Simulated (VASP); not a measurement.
The system is TiSeS.

```
CELL_PARAMETERS angstrom
3.48827 0.00000 0.00000
-1.74413 3.02093 0.00000
0.00000 0.00000 6.18189
ATOMIC_POSITIONS crystal
Ti 0.33333 0.66667 0.98598
Se 0.66667 0.33333 0.24321
S 0.00000 0.00000 0.77081
```

The cell comes from a database or a generator and needn't be the stable form of this composition.

```yaml
Program: VASP 6.6.1
Task: relaxation of cell and atoms
Functional: PBE
Potentials_or_basis: VASP PAW PBE potentials, release 64 (Ti_sv, Se, S)
Cutoff: 600 eV
k_mesh: 6 × 6 × 4
Occupations: gaussian, width 0.1 eV
Spin: no spin polarisation
```

At the start: pressure 0.7 GPa; volume 21.71 Å³/atom.

Question: How do energy, volume and symmetry change on relaxing?

Answer: Over 24 steps the energy falls by 5.9 meV/atom and the volume is 23.21 Å³/atom (+6.9 %); space group P3m1 (No. 156, to 0.05 Å).

The path:
```csv
step,energy change (eV),largest force (eV/Å),pressure (GPa),volume (Å³)
1,0.0000,0.3218,0.71,65.14
2,-0.0084,0.1497,-0.97,66.05
3,-0.0090,0.0702,-0.66,65.87
4,-0.0119,0.0793,0.10,65.29
5,-0.0119,0.0790,0.09,65.31
6,-0.0124,0.0485,0.13,65.36
7,-0.0126,0.0720,0.18,65.43
8,-0.0129,0.0846,0.07,65.61
9,-0.0137,0.1217,-0.18,66.15
10,-0.0137,0.1945,-0.70,67.24
11,-0.0139,0.1602,-0.49,66.73
12,-0.0141,0.1559,-0.45,66.77
13,-0.0146,0.1419,-0.40,66.89
14,-0.0154,0.1148,-0.31,67.14
15,-0.0166,0.0569,-0.10,67.63
16,-0.0172,0.0629,0.32,68.61
17,-0.0175,0.0498,0.16,69.18
18,-0.0176,0.0509,0.06,69.62
19,-0.0174,0.0578,-0.15,70.51
20,-0.0175,0.0525,-0.02,69.85
21,-0.0175,0.0516,0.02,69.73
22,-0.0175,0.0514,0.02,69.69
23,-0.0176,0.0511,0.03,69.66
24,-0.0176,0.0244,0.00,69.63
```

Final structure:
```xyz
3
Lattice="3.4650 0.0000 0.0000 -1.7325 3.0008 0.0000 0.0000 0.0000 6.6969" Properties=species:S:1:pos:R:3 pbc="T T T"
Ti    0.0000    2.0005    6.6000
Se    1.7325    1.0003    1.5400
S     0.0000    0.0000    5.2538
```

Caveat: this functional lacks dispersion, which binds the layers, so the pressure and a relaxed spacing across them are unreliable.

The PBE cell relaxation behind this (3 atoms in its input) took 5.7 min (wall time) on one MPI rank of AMD EPYC 9R14 (Zen 4). Command: `mpirun -np 1 vasp_std > vasp.out`. The host was shared, so the time is rough.
